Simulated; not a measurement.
ZrSe3 (started from an entry of an open crystallographic database), relaxed with r2SCAN+rVV10. Space group P2_1/m (No. 11), monoclinic; a = 5.457 Å, b = 3.764 Å, c = 9.480 Å, β = 97.6° in the conventional setting, 24.12 Å³ an atom. Zr is surrounded by 8 Se at 2.73–2.90 Å; Se is surrounded by 4 Zr at 2.73–2.90 Å; Se is surrounded by 1 Se at 2.35 Å and 2 Zr at 2.74 Å; Se is surrounded by 1 Se at 2.35 Å and 2 Zr at 2.76 Å.

```cif
data_structure
_symmetry_space_group_name_H-M 'P 1'
_symmetry_Int_Tables_number 1
_cell_length_a 5.4567
_cell_length_b 3.7638
_cell_length_c 9.4798
_cell_angle_alpha 90.000
_cell_angle_beta 97.616
_cell_angle_gamma 90.000
_cell_volume 192.98
loop_
_atom_site_label
_atom_site_type_symbol
_atom_site_fract_x
_atom_site_fract_y
_atom_site_fract_z
_atom_site_occupancy
Zr1 Zr 0.28556 0.25000 0.65630 1
Zr2 Zr 0.71444 0.75000 0.34370 1
Se1 Se 0.76309 0.25000 0.55475 1
Se2 Se 0.23691 0.75000 0.44525 1
Se3 Se 0.45641 0.25000 0.17343 1
Se4 Se 0.54359 0.75000 0.82657 1
Se5 Se 0.88497 0.25000 0.16776 1
Se6 Se 0.11503 0.75000 0.83224 1
```

3 runs of a PAW code on this cell differ in the functional (and in the settings that go with it). Levels are in eV from each run's valence top; v1 is the last filled band, c1 the first empty one.

Run A, mean stress +1.7 GPa (compression positive):

| point | v4 | v3 | v2 | v1 | c1 | c2 |
| --- | --- | --- | --- | --- | --- | --- |
| Γ | -0.68 | -0.57 | -0.10 | -0.01 | 0.73 | 1.10 |
| Z | -1.67 | -1.67 | -1.14 | -1.14 | 2.42 | 2.42 |
| D | -1.86 | -1.86 | -1.13 | -1.13 | 2.44 | 2.44 |
| B | -0.67 | -0.58 | -0.13 | -0.10 | 0.59 | 1.25 |

Run B, mean stress +0.9 GPa (compression positive):

| point | v4 | v3 | v2 | v1 | c1 | c2 |
| --- | --- | --- | --- | --- | --- | --- |
| Γ | -0.65 | -0.55 | -0.08 | -0.01 | 1.08 | 1.46 |
| Z | -1.69 | -1.69 | -1.12 | -1.12 | 2.80 | 2.80 |
| D | -1.89 | -1.89 | -1.11 | -1.11 | 2.83 | 2.83 |
| B | -0.64 | -0.56 | -0.10 | -0.10 | 0.95 | 1.61 |

Run C, mean stress 0.0 GPa (compression positive):

| point | v4 | v3 | v2 | v1 | c1 | c2 |
| --- | --- | --- | --- | --- | --- | --- |
| Γ | -0.72 | -0.62 | -0.05 | 0.00 | 1.45 | 1.92 |
| Z | -1.88 | -1.88 | -1.25 | -1.25 | 3.28 | 3.28 |
| D | -2.07 | -2.07 | -1.24 | -1.24 | 3.31 | 3.31 |
| B | -0.72 | -0.63 | -0.10 | -0.08 | 1.33 | 2.06 |

Question: Match the runs to PBE, r2SCAN, HSE06.

Answer: A is PBE, B is r2SCAN, C is HSE06. In order of the gap: PBE 0.39, r2SCAN 0.66, HSE06 1.09 eV.

Calculated for a static, non-magnetic cell.

Spin-orbit coupling is left out.

The program warns that its thresholds are loose for a hybrid's stress.

The meshes of the hybrids are coarse, so their gaps aren't converged to the digits shown.

Timing: 5 timed runs behind this (inputs of 8 atoms) needed 31 s to 3.6 min of wall time each (median 68 s), on 2 threads of AMD EPYC 7R13 (Zen 3), plus one NVIDIA H100 GPU for one of the runs. Among them: PBE band structure, 31 s on 2 threads; r2SCAN single point, 39 s on 2 threads; HSE06 single point, 68 s on one NVIDIA H100 GPU, with 2 threads; r2SCAN+rVV10 relaxation, 3.6 min on 2 threads. Launch command of the longest: `dft run input.yaml --threads 2 --pin off --max-ram 18432MiB --backend cpu --events-out ev --progress --plain --runs-dir out`. Each time covers all that its run computed. The hosts were shared, and the program was a development build.
